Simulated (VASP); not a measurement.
The system is YbMn2Sb2.

```
Yb Sb Mn
1.0
     4.52200    0.00000    0.00000
    -2.26100    3.91617    0.00000
     0.00000    0.00000    7.43900
Yb Sb Mn
1 2 2
Direct
  0.00000 0.00000 0.00000
  0.66667 0.33333 0.74000
  0.33333 0.66667 0.26000
  0.66667 0.33333 0.38000
  0.33333 0.66667 0.62000
```

Base run:

* Program: VASP 6.6.1
* Functional: PBEsol
* Potentials or basis: VASP PAW PBE potentials, release 64 (Yb, Sb, Mn_pv)
* Cutoff: 520 eV
* k mesh: 5 × 5 × 3
* Occupations: fermi-dirac, width 0.05 eV
* Spin: no spin polarisation

Its results: band gap on the k mesh none (metal or under the smearing width); pressure -14.3 GPa; largest force 1.327 eV/Å.

Q: The run is repeated on the same cell with these changes: spin from no spin polarisation to collinear spin, random start. What comes out?

A: Band gap on the k mesh none (metal or under the smearing width); pressure -5.0 GPa; net moment 0.00 μB per cell; site moments Yb -0.00; Sb +0.01, -0.01; Mn +3.83, -3.83 μB; largest force 0.092 eV/Å.

Caveats: the PAW data sets were made with another functional, which shifts forces and pressure a little; without U or exact exchange the f levels are misplaced, which can shift volumes; spin-orbit coupling is left out, which moves the levels of the heavy elements (some runs).

Time and hardware: of two timed runs behind this (PBEsol single point; inputs of 5 atoms), the shorter took 4.3 min of wall time and the longer 11 min, on one MPI rank of AMD EPYC 7R43 (Zen 3). Launch command: `mpirun -np 1 vasp_std > vasp.out`. The hosts were shared with other jobs, which can slow a run.
